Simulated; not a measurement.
# AgCl: what the functional changes

Aim: hold the geometry of AgCl and change the functional (LDA, PBEsol, r²SCAN), with LAPW and PAW, to see how pressure and electronic structure move. Some runs scale the volume too.

Program: an electronic-structure code. Level of theory: DFT, scalar-relativistic, functionals as named in each step. These are calculated values, not measurements.

**The experiment to reproduce.**

A printed reference work, data compilation reports, for a bulk crystal of AgCl: band gap 3.249 eV (indirect).

The results are compared with them further down.

## 1. The structure to begin with

It takes space group Fm-3m (No. 225, cubic). The conventional cell has a = 5.546 Å, b = 5.546 Å, c = 5.546 Å, α = 90.00°, β = 90.00°, γ = 90.00°. Ag (site symmetry m-3m) has 6 Cl at 2.77 Å as nearest neighbours. Cl (site symmetry m-3m) is surrounded by 6 Ag at 2.77 Å.

Coordinates:

```
Ag Cl
1.0
     0.00000    2.77315    2.77315
     2.77315    0.00000    2.77315
     2.77315    2.77315    0.00000
Ag Cl
1 1
Direct
  0.50000 0.50000 0.50000
  0.00000 0.00000 0.00000
```

Atoms are numbered in the order of the input: Ag1, Cl2.

## 2. LDA, LAPW

Contents of input.yaml:

```yaml
crystal:
  lattice:
    - [0.0, 2.77315, 2.77315]
    - [2.77315, 0.0, 2.77315]
    - [2.77315, 2.77315, 0.0]
  atoms:
    - { symbol: Ag, position: [0.5, 0.5, 0.5] }
    - { symbol: Cl, position: [0.0, 0.0, 0.0] }
kpoints:
  mp_grid: { grid: [9, 9, 9] }
  band_path:
    path:
      - [0.0, 0.0, 0.0]
      - [0.5, 0.0, 0.5]
      - [0.625, 0.25, 0.625]
      - [0.375, 0.375, 0.75]
      - [0.0, 0.0, 0.0]
      - [0.5, 0.5, 0.5]
      - [0.5, 0.25, 0.75]
      - [0.5, 0.0, 0.5]
    npoints: 5
scf:
  occupations: { method: fermi_dirac, width: 0.01 }
hamiltonian:
  xc: lda
  pseudopotentials: { kind: all_electron, lapw: { basis_error: 0.0005 } }
output:
  forces: true
  stress: true
  eigenvalues: true
```

Launch:

```sh
$ dft run input.yaml --threads 1 --pin off --max-ram 2048MiB --backend cpu --events-out ev --progress --plain --runs-dir out
```

Output (excerpt; [...] marks lines left out):

```text
LAPW: plane waves up to 7.726 Å⁻¹, error target 5.0e-4 eV per atom; small_component_spin mean_spin; Cl in spheres of 1.247 Å, 15 of its electrons in bands, Dirac shells []; Ag in spheres of 1.527 Å, 19 of its electrons in bands, Dirac shells []
[...]
Pseudopotentials: kind: all_electron
Pseudopotential: Ag, LAPW, valence charge 19, Koelling and Harmon's equation, gaussian nucleus
Pseudopotential: Cl, LAPW, valence charge 15, Koelling and Harmon's equation, gaussian nucleus
Functional definition: SPW92
[...]
Crystal: 2 atoms, lattice volume = 42.653 Å³
Basis set: ecut = 227.40528501354027 eV, 331 PW (Γ), exchange–correlation at level 2
Bands: 21, of which v1, the nominal top of the filled ones, is band 17 counted from 1 (16 counted from 0)
Symmetry: 48 space group operations
Space group: Fm-3m (ITA 225), of the structure as read, at distance tolerance 3.5e-5 Å
k-points: 35 of 729
[...]
SCF iter   1: F=—  HF=-157047.520103 eV  |F-HF|=—  |Δ(HF+E_count)|=         —  Δρ=1.90e-2  dr2=3.06e-1  ethr=8.99e-4  ⟨swp⟩=2.2  Hψ=4882  notcnv=0
[...]
SCF iter   7: F=-157047.355348 eV  HF=-157047.355348 eV  |F-HF|=1.46e-10  |Δ(HF+E_count)|=   2.69e-8  Δρ=1.79e-6  dr2=7.12e-10  ethr=3.24e-10  ⟨swp⟩=2.0  Hψ=2136  notcnv=0
[...]
NSCF: frozen V_eff on 36 k-points
SCF converged after 7 iterations
Free energy (F): -157047.355348 eV
[...]
E sigma→0 (E₀):  -157047.355348 eV
Fermi energy:    9.006396 eV
[...]
--- Forces (eV/Å), atoms counted from 1 ---
  atom   1  Ag     0.00000000    -0.00000000    -0.00000000
  atom   2  Cl    -0.00000000     0.00000000    -0.00000000
[...]
--- Stress (GPa, compression-positive) ---
       -5.565463      -0.000000       0.000000
       -0.000000      -5.565463       0.000000
        0.000000       0.000000      -5.565463
  P = ⅓ Tr σ = -5.5655 GPa (-55.655 kbar)
--- Band table (eV; the first three rows and the last of 35) ---
  k-point 0: bands = ["-236.2044", "-176.0968", "-176.0968", "-176.0968", "-80.8771", "-44.4777", "-44.4777", "-44.4777", "-6.3650", "6.1895", "6.1895", "6.1895", "6.2269", "6.2269", "6.4013", "6.4013", "6.4013", "9.3222", "19.2733", "19.2733", "19.2733"]
[...]
```

It took 5.7 s on 1 thread, shared host.

This run gives: pressure -5.57 GPa; gap 0.62 eV, indirect from L to Γ.

## 3. LDA, PAW

Edit input.yaml of step 2 so:

```diff
@@ -25,3 +25,3 @@
   xc: lda
-  pseudopotentials: { kind: all_electron, lapw: { basis_error: 0.0005 } }
+  pseudopotentials: { kind: paw }
 output:
@@ -30 +30,6 @@
   eigenvalues: true
+  efg: { contact_densities: true }
+  write_density: true
+  write_potential: true
+  elf: true
+  volumetric_format: npy
```

Launch:

```sh
$ dft run input.yaml --threads 1 --pin off --max-ram 2048MiB --backend cpu --events-out ev --progress --plain --runs-dir out
```

Output (excerpt; [...] marks lines left out):

```text
Ag: output.efg is read without spin–orbit coupling, which moves field gradients at and beside such atoms by some per cent and up to a factor of two; PAW files take it under magnetization.noncollinear and magnetization.spin_orbit
[...]
Pseudopotentials: kind: paw
Pseudopotential: Ag, paw, valence charge 19, recommended cutoff 420 eV (normal)
Pseudopotential: Cl, paw, valence charge 7, recommended cutoff 420 eV (normal)
[... 1 set-up line as earlier in the session ...]
[...]
Crystal: 2 atoms, lattice volume = 42.653 Å³
Basis set: ecut = 420 eV, 869 PW (Γ)
Bands: 17, of which v1, the nominal top of the filled ones, is band 13 counted from 1 (12 counted from 0)
[... 2 set-up lines as earlier in the session ...]
k-points: 35 of 729
[...]
  atom   1  Ag     0.00000000    -0.00000000    -0.00000000
  atom   2  Cl    -0.00000000     0.00000000    -0.00000000
[...]
--- Stress (GPa, compression-positive) ---
       -5.574287       0.000000      -0.000000
        0.000000      -5.574287       0.000000
       -0.000000       0.000000      -5.574287
  P = ⅓ Tr σ = -5.5743 GPa (-55.743 kbar)
--- PAW observables at the nuclei: V_zz in 10²¹ V/m², potentials from the cell's mean, atoms counted from 1 ---
  atom   1  Ag V_zz =    +0.000000   η = 0.0000   by run symmetry: forbidden
            electrostatic potential = -7475.347805 V   contact ρ = 944482.162996 e/Å³
  atom   2  Cl V_zz =    +0.000000   η = 0.0000   by run symmetry: forbidden
            electrostatic potential = -1777.598303 V   contact ρ = 23908.577402 e/Å³
--- Band table (eV; the first three rows and the last of 35) ---
  k-point 0: bands = ["-81.8149", "-45.4084", "-45.4084", "-45.4084", "-7.2853", "5.2775", "5.2775", "5.2775", "5.3150", "5.3150", "5.4878", "5.4878", "5.4878", "8.4067", "18.3583", "18.3583", "18.3583"]
[...]
```

Run time: 2.6 s. Hardware: 1 thread, shared host.

Read from it: pressure -5.57 GPa; gap 0.61 eV, indirect from L to Γ.

## 4. PBEsol, LAPW

Edit input.yaml of step 3 so:

```diff
@@ -24,4 +24,4 @@
 hamiltonian:
-  xc: lda
-  pseudopotentials: { kind: paw }
+  xc: pbesol
+  pseudopotentials: { kind: all_electron, lapw: { basis_error: 0.0005 } }
 output:
@@ -30,6 +30 @@
   eigenvalues: true
-  efg: { contact_densities: true }
-  write_density: true
-  write_potential: true
-  elf: true
-  volumetric_format: npy
```

Launch:

```sh
$ dft run input.yaml --threads 1 --pin off --max-ram 2048MiB --backend cpu --events-out ev --progress --plain --runs-dir out
```

Output (excerpt; [...] marks lines left out):

```text
LAPW: plane waves up to 7.727 Å⁻¹, error target 5.0e-4 eV per atom; small_component_spin mean_spin; Cl in spheres of 1.247 Å, 15 of its electrons in bands, Dirac shells []; Ag in spheres of 1.527 Å, 19 of its electrons in bands, Dirac shells []
[...]
[... 3 set-up lines as earlier in the session ...]
Functional definition: PBEsol
[...]
Crystal: 2 atoms, lattice volume = 42.653 Å³
Basis set: ecut = 227.46419379813204 eV, 331 PW (Γ), exchange–correlation at level 2
Bands: 21, of which v1, the nominal top of the filled ones, is band 17 counted from 1 (16 counted from 0)
[... 2 set-up lines as earlier in the session ...]
k-points: 35 of 729
[...]
the basis was enlarged: its passes take 97.4 KiB over the memory plan, 1 of 1 planned eigensolver slots
[...]
SCF iter   7: F=-157128.096607 eV  HF=-157128.096607 eV  |F-HF|=2.10e-9  |Δ(HF+E_count)|=   2.28e-7  Δρ=1.74e-6  dr2=8.46e-10  ethr=4.13e-10  ⟨swp⟩=3.0  Hψ=2246  notcnv=0
[...]
NSCF: frozen V_eff on 36 k-points
SCF converged after 7 iterations
Free energy (F): -157128.096607 eV
[...]
E sigma→0 (E₀):  -157128.096607 eV
Fermi energy:    9.265589 eV
[...]
--- Forces (eV/Å), atoms counted from 1 ---
  atom   1  Ag     0.00000000     0.00000000    -0.00000000
  atom   2  Cl    -0.00000000    -0.00000000    -0.00000000
[...]
--- Stress (GPa, compression-positive) ---
       -2.637389       0.000000       0.000000
        0.000000      -2.637389       0.000000
        0.000000       0.000000      -2.637389
  P = ⅓ Tr σ = -2.6374 GPa (-26.374 kbar)
--- Band table (eV; the first three rows and the last of 35) ---
[... band rows left out ...]
[...]
```

Wall time 6.2 s (1 thread, shared host).

In short: pressure -2.64 GPa; gap 0.73 eV, indirect from L to Γ.

## 5. PBEsol, PAW

Edit input.yaml of step 4 so:

```diff
@@ -25,3 +25,3 @@
   xc: pbesol
-  pseudopotentials: { kind: all_electron, lapw: { basis_error: 0.0005 } }
+  pseudopotentials: { kind: paw }
 output:
@@ -30 +30,6 @@
   eigenvalues: true
+  efg: { contact_densities: true }
+  write_density: true
+  write_potential: true
+  elf: true
+  volumetric_format: npy
```

Launch:

```sh
$ dft run input.yaml --threads 1 --pin off --max-ram 2048MiB --backend cpu --events-out ev --progress --plain --runs-dir out
```

Output (excerpt; [...] marks lines left out):

```text
Ag: output.efg is read without spin–orbit coupling, which moves field gradients at and beside such atoms by some per cent and up to a factor of two; PAW files take it under magnetization.noncollinear and magnetization.spin_orbit
[...]
[... 4 set-up lines as earlier in the session ...]
[...]
Crystal: 2 atoms, lattice volume = 42.653 Å³
Basis set: ecut = 420 eV, 869 PW (Γ), exchange–correlation on 54×54×54 points (8 copies of the dense FFT grid, shifted against one another)
Bands: 17, of which v1, the nominal top of the filled ones, is band 13 counted from 1 (12 counted from 0)
[... 2 set-up lines as earlier in the session ...]
k-points: 35 of 729
[...]
  atom   1  Ag     0.00000000    -0.00000000     0.00000000
  atom   2  Cl    -0.00000000     0.00000000    -0.00000000
[...]
--- Stress (GPa, compression-positive) ---
       -2.643143      -0.000000      -0.000000
       -0.000000      -2.643143      -0.000000
       -0.000000      -0.000000      -2.643143
  P = ⅓ Tr σ = -2.6431 GPa (-26.431 kbar)
--- PAW observables at the nuclei: V_zz in 10²¹ V/m², potentials from the cell's mean, atoms counted from 1 ---
  atom   1  Ag V_zz =    -0.000000   η = 0.0000   by run symmetry: forbidden
            electrostatic potential = -7475.374407 V   contact ρ = 946929.641335 e/Å³
  atom   2  Cl V_zz =    +0.000000   η = 0.0000   by run symmetry: forbidden
            electrostatic potential = -1777.389361 V   contact ρ = 24020.446982 e/Å³
--- Band table (eV; the first three rows and the last of 35) ---
  k-point 0: bands = ["-81.6580", "-45.2154", "-45.2154", "-45.2154", "-7.1453", "5.5208", "5.5208", "5.5208", "5.5591", "5.5591", "5.6671", "5.6671", "5.6671", "8.7286", "18.5690", "18.5690", "18.5690"]
[...]
```

Wall time 2.8 s (1 thread, shared host).

Result: pressure -2.64 GPa; gap 0.73 eV, indirect from L to Γ.

(Part 1 of 2 ends here.)
